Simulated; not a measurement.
The system is CuWO4.

```
W Cu O
1.0
     4.69640    0.00000    0.00000
     0.20748    4.86918    0.00000
     0.73154    0.13478    5.78104
W Cu O
2 2 8
Direct
  0.98340 0.26700 0.82550
  0.01660 0.73300 0.17450
  0.50380 0.23620 0.33790
  0.49620 0.76380 0.66210
  0.21550 0.05120 0.09640
  0.78450 0.94880 0.90360
  0.27070 0.09560 0.61410
  0.72930 0.90440 0.38590
  0.77570 0.43240 0.12310
  0.22430 0.56760 0.87690
  0.75190 0.41710 0.64440
  0.24810 0.58290 0.35560
```

Base run:

- Program: an electronic-structure code
- Functional: PBE
- Potentials or basis: all-electron LAPW, scalar-relativistic
- Cutoff: 633 eV (chosen from the basis error)
- Basis error allowed: 0.001 eV/atom
- k mesh: 6 × 6 × 5
- Occupations: fermi-dirac, width 0.05 eV
- Spin: no spin polarisation

Its results: band gap on the k mesh none (metal or under the smearing width); pressure 7.3 GPa; largest force 3.056 eV/Å.

Q: The run is repeated on the same cell with these changes: functional from PBE to PBEsol. What comes out?

A: Band gap on the k mesh none (metal or under the smearing width); pressure -0.1 GPa; largest force 3.025 eV/Å.

PBEsol binds more tightly than PBE, so the same cell stands under less pressure.

Caveats: the run has no spin polarisation; semilocal functionals often make such compounds metallic where correlation or magnetic order opens a gap, which also shifts bond lengths; forces of over 1 eV/Å show positions far from the minimum, so gaps and moduli don't describe the material at rest.

Wall time of the runs with 12 atoms in the input: PBE single point, 2.4 min; PBEsol single point, 2.8 min. They ran on 8 threads of Intel Xeon 6975P-C (Granite Rapids). Launch command: `dft run input.yaml --threads 8 --pin off --max-ram 24576MiB --backend cpu --events-out ev --progress --plain --runs-dir out`. The times give a sense of scale, and aren't a controlled comparison. The hosts were shared with other jobs. The program was a development build.
